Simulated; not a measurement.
**AgAu: the effect of functional**

The system is AgAu.

```
Au Ag
1.0
     1.44781    0.83589    4.69889
    -1.44781    0.83589    4.69889
     0.00000   -1.67178    4.69889
Au Ag
1 1
Direct
  0.50000 0.50000 0.50000
  0.00000 0.00000 0.00000
```

The cell comes from a database or a generator and needn't be the stable form of this composition.

The cell isn't the ideal one: volume scaled by 0.98.

Alike in all runs:

* Program: an electronic-structure code
* Task: single point
* Potentials or basis: built-in PAW
* k mesh: 11 × 11 × 11
* Occupations: fermi-dirac, width 0.05 eV
* Spin: no spin polarisation

```csv
functional,cutoff,pressure (GPa)
LDA,420 eV (not typed: the program's choice for these potentials),-6.9
PBEsol,420 eV (not typed: the program's choice for these potentials),-2.2
r2SCAN,500 eV (not typed: the program's choice for these potentials),?
```

What does the run with functional r2SCAN give?

Pressure 2.4 GPa.

Caveats: the PAW data sets come from PBE, with cores solved anew for the run's functional, which leaves a small shift of forces and pressure.

Wall-clock times with 2 atoms in the input: LDA single point, 4.3 s; PBEsol single point, 6.6 s; r2SCAN single point, 15 s. They ran on one thread of Intel Xeon at 2.3 GHz. This isn't a like-for-like benchmark. The hosts were shared, and the program was a development build.
